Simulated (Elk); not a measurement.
## Density of states of YbPd3

```cif
data_structure
_symmetry_space_group_name_H-M 'Pm-3m'
_symmetry_Int_Tables_number 221
_cell_length_a 4.0460
_cell_length_b 4.0460
_cell_length_c 4.0460
_cell_angle_alpha 90.000
_cell_angle_beta 90.000
_cell_angle_gamma 90.000
_cell_volume 66.23
loop_
_atom_site_label
_atom_site_type_symbol
_atom_site_symmetry_multiplicity
_atom_site_Wyckoff_symbol
_atom_site_fract_x
_atom_site_fract_y
_atom_site_fract_z
_atom_site_occupancy
Yb1 Yb 1 a 0.00000 0.00000 0.00000 1
Pd1 Pd 3 c 0.00000 0.50000 0.50000 1
```

The runs use the primitive cell with vectors (4.046, 0.000, 0.000), (0.000, 4.046, 0.000), (0.000, 0.000, 4.046) Å, to which the k mesh refers.

It takes space group Pm-3m (No. 221, cubic). Conventional cell: a = 4.046 Å, b = 4.046 Å, c = 4.046 Å, α = 90.00°, β = 90.00°, γ = 90.00°. Yb (site symmetry m-3m) is surrounded by 12 Pd at 2.86 Å. Pd (site symmetry 4/mmm) is surrounded by 4 Yb at 2.86 Å and 8 Pd at 2.86 Å.

The geometry is COD entry 1522938, unchecked; take it as a test cell.

Spin polarisation is left out, and whether a magnetic state lies lower isn't shown here. Semilocal functionals without U also describe localised f shells poorly.

Spin–orbit coupling is left out, though it moves levels of the heavy atoms by tenths of an eV or more.

These are results of DFT, PBE, all-electron APW+lo, Dirac cores, scalar-relativistic bands (Elk 11.2.3 with local patches), not measurements.

The runs use a Γ-centred 7×7×7 k mesh, Fermi–Dirac smearing of 0.0272 eV, R·Kmax = 8 on the mean sphere radius, lmax = 10, no spin polarisation; no run of a second program bears this one out, and levels, gaps and moments can depend on Elk's basis and start.

(1) Which of the resolved shells contributes most within 0.3 eV of the Fermi level?

(2) Where is the centre of the filled Pd d states between -15 eV and the top of the filled states?

(3) Tabulate the density of states.

## Answers

(1) Yb f, with 80 % of all states there; Pd d follows with 15 %.

(2) -2.27 eV from the Fermi level.

(3) States per eV and cell, averaged over 0.6 eV, from -6.7 to 6.4 eV, with energies (bin centres) from the Fermi level; empty bins are left out. The partial columns, the largest 4 alone, are parts inside the muffin-tin spheres by angular momentum, or the part between the spheres (interstitial), summed over atoms of an element.
```csv
E (eV),total,Pd d,Yb f,interstitial,Yb d
-6.5,0.02,0.00,0.00,0.01,0.00
-5.9,0.19,0.00,0.00,0.10,0.00
-5.3,0.38,0.01,0.00,0.20,0.00
-4.8,0.99,0.24,0.00,0.42,0.01
-4.2,5.71,3.25,0.02,1.58,0.14
-3.6,9.30,6.42,0.06,2.02,0.20
-3.0,6.63,4.95,0.06,1.22,0.10
-2.4,7.37,5.74,0.07,1.10,0.12
-1.9,10.84,8.64,0.30,1.30,0.19
-1.3,8.20,6.37,0.47,0.90,0.12
-0.7,5.55,2.95,1.82,0.48,0.05
-0.1,25.10,3.57,20.61,0.56,0.08
0.5,1.79,0.47,0.55,0.41,0.09
1.0,0.56,0.10,0.05,0.22,0.04
1.6,0.21,0.03,0.01,0.09,0.01
2.2,1.07,0.35,0.01,0.36,0.06
2.8,3.11,0.96,0.01,1.00,0.38
3.3,3.02,0.78,0.01,0.92,0.72
3.9,3.38,0.77,0.01,0.98,1.08
4.5,1.45,0.30,0.01,0.39,0.57
5.1,0.94,0.17,0.01,0.26,0.39
5.7,1.13,0.16,0.01,0.32,0.48
6.2,1.64,0.17,0.01,0.44,0.84
```

Run time: the Elk run behind this (4 atoms in its input) took 83 s of wall time on one thread (processor not recorded).
